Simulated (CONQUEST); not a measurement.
CrBrO:

```
Br Cr O
1.0
     3.23200    0.00000    0.00000
     0.00000    3.86300    0.00000
     0.00000    0.00000    8.36000
Br Cr O
2 2 2
Direct
  0.50000 0.00000 0.68000
  0.00000 0.50000 0.32000
  0.00000 0.00000 0.89800
  0.50000 0.50000 0.10200
  0.50000 0.00000 0.03500
  0.00000 0.50000 0.96500
```

- Program: CONQUEST 1.3
- Task: single point
- Functional: PBE
- Potentials or basis: PseudoDojo NC PBE, DZP, grid cutoff 150 Ha
- k mesh: 8 × 7 × 4
- Occupations: fermi-dirac, width 0.05 eV
- Spin: collinear spin, ferromagnetic start
- Starting moments: [0.0, 0.0, 3.0, 3.0, 0.0, 0.0] μB

On this cell: pressure 5.3 GPa; largest force 1.259 eV/Å; net moment 6.00 μB per cell; site moments Br -0.03; Cr +3.12; O -0.08 μB; band gap on the k mesh 0.22 eV, indirect (least direct gap 0.36 eV).

The same run follows on a disturbed copy (atoms moved at random, drawn with an rms of 0.05 Å):

```
Br Cr O
1.0
     3.23200    0.00000    0.00000
     0.00000    3.86300    0.00000
     0.00000    0.00000    8.36000
Br Cr O
2 2 2
Direct
  0.50157 0.01219 0.67663
  0.98513 0.50169 0.31489
  0.00107 0.99673 0.90124
  0.49350 0.50728 0.09354
  0.51427 0.00154 0.03543
  0.99553 0.50652 0.96520
```

Problem. What changes?

Solution. The energy moves by +15.5 meV/atom; pressure 6.6 GPa; largest force 1.899 eV/Å; net moment 6.00 μB per cell; site moments Br -0.04, -0.03; Cr +3.12, +3.08; O -0.07 μB; band gap on the k mesh 0.35 eV, indirect (least direct gap 0.49 eV).

Forces on the atoms (eV/Å):
```
Br   0.002 -0.060 -0.096
Br   0.168  0.020  0.469
Cr   0.268  0.485 -0.879
Cr   0.249 -0.323  1.273
O   -0.776  0.221  1.129
O    0.088 -0.365 -1.862
```

Stress tensor (GPa, compression positive):
```
 9.54 -0.03  0.11
-0.03  3.15 -0.38
 0.11 -0.38  7.01
```

Caveats: moments can come out somewhat high in this basis; an odd mesh through Γ misses points on the zone boundary, where band edges often lie; the basis of atomic orbitals isn't converged, which shifts pressures, moduli and gaps; only a ferromagnetic start was run, and an antiferromagnetic order may lie lower in energy; this functional lacks dispersion, which binds the layers, so the pressure and a relaxed spacing across them are unreliable (some runs); forces of over 1 eV/Å show positions far from the minimum, so gaps and moduli don't describe the material at rest (some runs).

Of two timed runs behind this (PBE single point), the shorter needed 7 min of wall time and the longer 8.4 min, on one thread of Intel Xeon Platinum 8259CL (Skylake/Cascade Lake). Launch command: `OMP_NUM_THREADS=1 Conquest`. The hosts were shared with other jobs.
